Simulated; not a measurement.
The system is MnAu.

```xyz
2
Lattice="3.2078 0.0000 0.0000 0.0000 3.2078 0.0000 0.0000 0.0000 3.2078" Properties=species:S:1:pos:R:3 pbc="T T T"
Au    0.0000    0.0000    0.0000
Mn    1.6039    1.6039    1.6039
```

The cell comes from a database or a generator and needn't be the stable form of this composition.

Base run:

```yaml
Program: an electronic-structure code
Functional: PBEsol
Potentials_or_basis: all-electron LAPW, scalar-relativistic
Cutoff: 252 eV
Density_cutoff: 1008 eV
Basis_error_allowed: 0.001 eV/atom
k_mesh: 8 × 8 × 8
Occupations: fermi-dirac, width 0.05 eV
Spin: collinear spin, ferromagnetic start
Starting_moments: "[0.0, 4.0] μB"
Hubbard_terms: Au d U = 2 eV, Mn d U = 2 eV
```

Its results: band gap on the k mesh none (metal or under the smearing width); pressure 0.9 GPa; net moment 4.43 μB per cell; site moments Au +0.05; Mn +4.30 μB.

Task: The run is repeated on the same cell with these changes: hubbard terms from Au d U = 2 eV, Mn d U = 2 eV to none. What comes out?

Result: Band gap on the k mesh none (metal or under the smearing width); pressure -6.0 GPa; net moment 4.06 μB per cell; site moments Au +0.06; Mn +3.94 μB.

Caveats: the magnetic state may not be the lowest (some runs); U is the effective U less J, on atomic orbitals that reach past the spheres (some runs); the U is typed as a test and isn't derived for this compound (some runs).

Not every run made on this cell is shown here.

Time and hardware: of two timed runs behind this (inputs of 2 atoms), the shorter took 18 s of wall time and the longer 24 s, on 2 threads of Arm Neoverse V1. Launch command: `dft run input.yaml --threads 2 --pin off --max-ram 6144MiB --backend cpu --events-out ev --progress --plain --runs-dir out`. The hosts were shared, so the times are rough. The program was a development build.
